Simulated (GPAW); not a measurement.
Ni: equation of state with r2SCAN

Ni:

```
Ni
1.0
     0.00000    1.73757    1.73757
     1.73757    0.00000    1.73757
     1.73757    1.73757    0.00000
Ni
1
Direct
  0.00000 0.00000 0.00000
```

```yaml
Program: GPAW 26.7.0
Task: equation of state
Functional: r2SCAN
Potentials_or_basis: GPAW PAW data sets (gpaw-data 1.2.1)
Cutoff: 600 eV
Basis: pw
k_mesh: 13 × 13 × 13
Occupations: fermi-dirac, width 0.05 eV
Spin: collinear spin, ferromagnetic start
Starting_moments: "[1.0] μB"
Ranks: 4
Maxiter: 150
Eos_scales: "[0.94, 0.96, 0.98, 1.0, 1.02, 1.04, 1.06]"
```

```json
{"Equilibrium volume": "10.70 Å³/atom (rough: see the caveat)", "Bulk modulus": "206 GPa (rough)"}
```

Energy against volume, from the lowest point:
```tsv
volume (Å³/atom)	energy (meV/atom)
9.862	49.18
10.072	26.38
10.282	11.14
10.492	2.60
10.702	0.00
10.912	2.58
11.122	10.01
```

Run time: 6.8 min on 4 MPI ranks on Arm Neoverse N1 (shared host), peak memory 0.49 GiB a rank.

Caveat: the stock nickel data set gives pressures a few GPa off other programs; the PAW data sets were made with another functional, which shifts forces and pressure a little.
